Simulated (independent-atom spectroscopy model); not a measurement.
Calculated for a thin film: kinematic factor at the mean atomic weight, Rutherford cross section in the laboratory frame with L'Ecuyer screening, area = atoms × cross section. Energy loss, isotope splitting and nuclear resonances are left out, resolution is ideal, and atoms about as light as the ion give no peak. Conditions: 2 MeV ⁴He ions, scattering angle 150°.

Q: Which composition gives this spectrum?

```
energy (keV)  relative intensity
        1581                16.8
        1763                49.8
        1836               100.0
```

In this model the signal per atom, relative to the largest, is 0.168 for the peak at 1581, 0.498 for the peak at 1763, 1.00 for the peak at 1836.

A. Lu₂Cu₂Sn
B. LuCuSn
C. Lu₃Cu₄Sn₄
D. Lu₂Cu₃Sn

A: B. Assignments: 1581 Cu, 1763 Sn, 1836 Lu. Intensity over signal per atom gives Cu 16.8/0.168 ≈ 100, Sn 49.8/0.498 ≈ 100, Lu 100.0/1.00 ≈ 100, in the ratio 1 : 1 : 1.
